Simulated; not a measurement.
Input of a run:

File input.yaml:

```yaml
crystal:
  lattice:
    - [-1.9008, 1.9008, 3.3893]
    - [1.9008, -1.9008, 3.3893]
    - [1.9008, 1.9008, -3.3893]
  atoms:
    - { symbol: Ba, position: [0.0, 0.0, 0.0] }
    - { symbol: O, position: [0.6093, 0.6093, 0.0] }
    - { symbol: O, position: [0.3907, 0.3907, 0.0] }
hamiltonian:
  xc: pbe
  pseudopotentials: { kind: paw }
kpoints:
  mp_grid: { grid: [7, 7, 7] }
scf:
  occupations: { method: fixed }
output:
  forces: true
  stress: true
elastic:
  mode: relaxed_ion
  stencil: two_point
```

Potentials or basis: built-in PAW.

Launch:

```sh
$ dft run input.yaml --threads 2 --pin off --max-ram 5632MiB --backend cpu --events-out ev --progress --plain --runs-dir out
```

**Question.** Estimate the Voigt bulk modulus.

**Answer.** 82 GPa.

**Question.** Predict the pressure.

**Answer.** 2.8 GPa.

Elastic tensor in Voigt notation (GPa, in the Cartesian axes of the cell as first typed):
```
138  71  41   0   0   0
 71 138  41   0   0   0
 41  41 155   0   0   0
  0   0   0  30   0   0
  0   0   0   0  30   0
  0   0   0   0   0  50
```

Caveat: the pressure holds a Pulay correction of +0.5 GPa for the finite cutoff.
